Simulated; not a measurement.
Rb₃Li₂GaMo₄O₁₆: ⁸⁷Rb nuclear quadrupole resonance

Cell: a measured structure from the Crystallography Open Database (COD), its atoms then relaxed with PBE in this cell.

Space group I-42d (No. 122); a = 11.8635, c = 11.8932 Å.

| site | Wyckoff | site symmetry | x | y | z |
| --- | --- | --- | --- | --- | --- |
| Rb1 | 4a | -4.. | 0.0000 | 0.0000 | 0.0000 |
| Rb3 | 8d | .2. | 0.3631 | 0.2500 | 0.1250 |
| Li | 8d | .2. | 0.8755 | 0.2500 | 0.1250 |
| Ga | 4b | -4.. | 0.0000 | 0.0000 | 0.5000 |
| Mo | 16e | 1 | 0.1051 | 0.1427 | 0.2693 |
| O21 | 16e | 1 | 0.1021 | 0.0750 | 0.4107 |
| O29 | 16e | 1 | 0.9701 | 0.1472 | 0.2078 |
| O37 | 16e | 1 | 0.1918 | 0.0621 | 0.1834 |
| O45 | 16e | 1 | 0.1647 | 0.2784 | 0.2766 |

One atom of each set is listed; the run and its k-mesh use a cell of 52 atoms with edges of 10.28, 10.28, 10.28 Å.

Method: Kohn–Sham DFT, PBE, plane waves and PAW, scalar-relativistic, 420 eV cutoff, Γ-centred 3×3×3 k-points, Fermi–Dirac smearing 0.02 eV.

⁸⁷Rb: I = 3/2, Q = 133.5 mb (year-2017 value). Static lattice, zero field.

Task: At which frequencies do the ⁸⁷Rb NQR lines lie?

Result: For I = 3/2 there is one line, ν = (|C_Q|/2)(1 + η²/3)^½.

```json
{"site": "Rb1", "atoms": "2", "V_zz (10²¹ V/m²)": "-1.81", "C_Q (MHz)": "-5.84", "η": "0.00", "line frequencies (MHz)": "2.92"}
{"site": "Rb3", "atoms": "4", "V_zz (10²¹ V/m²)": "-2.30", "C_Q (MHz)": "-7.42", "η": "0.56", "line frequencies (MHz)": "3.90"}
```

Task: And for Rb-85 (I = 5/2, Q = 276.0 mb) on Rb3?

Result: C_Q scales with Q to -15.3 MHz, with lines at 2.99, 4.36 MHz.

An axis of threefold or higher order runs through Rb1, so V_zz lies along it and η is zero.

Without spin–orbit coupling (the program notes it for Rb) the gradients can shift by some per cent, and by up to a factor of two, as the program warns.

The relaxation (4 steps) took 3.5 min of wall time (14 min of CPU time) and 4.8 GiB at its peak, on 4 threads of Intel Xeon Platinum 8259CL CPU @ 2.50GHz (Skylake/Cascade Lake) (x86_64; 4 cores open to the job, memory cap 8.0 GiB, no GPU), a shared host with a load of 1.0 a core.
